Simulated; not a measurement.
Space group P4/nmm:1 (No. 129). a = 3.730 Å, b = 3.730 Å, c = 8.392 Å, α = 90.00°, β = 90.00°, γ = 90.00°
```csv
atom,site,symmetry,x,y,z
Zr,2c,4mm,0.0000,0.5000,0.2618
Ge,2a,-4m2,0.0000,0.0000,0.0000
Se,2c,4mm,0.0000,0.5000,0.6215
```

Equation of state of this ZrGeSe structure (not necessarily the ground state), with shape and atoms relaxed at each volume where symmetry leaves them free. It has no gap at any of these volumes. All numbers below come from DFT PBE, scalar-relativistic, plane waves, PAW.

Settings: cutoff 420 eV, Γ-centred mesh 10×10×4 on the computed 6-atom cell, Gaussian smearing of 0.10 eV; no spin polarisation.

| V (Å³/atom) | E − E(largest V) (meV/atom) | P (GPa) |
| --- | --- | --- |
| 17.124 | 96.36 | 17.82 |
| 17.708 | 42.01 | 12.18 |
| 18.292 | 6.58 | 7.41 |
| 18.876 | -12.85 | 3.39 |
| 19.459 | -18.82 | -0.01 |
| 20.043 | -13.61 | -2.79 |
| 20.627 | 0.00 | -4.42 |

Fit a third-order Birch–Murnaghan equation to E(V).

V0 = 19.47 Å³/atom, B0 = 100 GPa, B0' = 5.3.

1 further run of this set didn't finish or converge.

Wall times with 6 atoms in the input, where recorded: PBE fixed-volume relaxation (6 runs), 96 s to 3.8 min each; PBE cell relaxation, 3.4 min. They ran on one thread of Arm Neoverse V1. The times give a sense of scale, and aren't a controlled comparison. The hosts were shared, and the program was a development build.
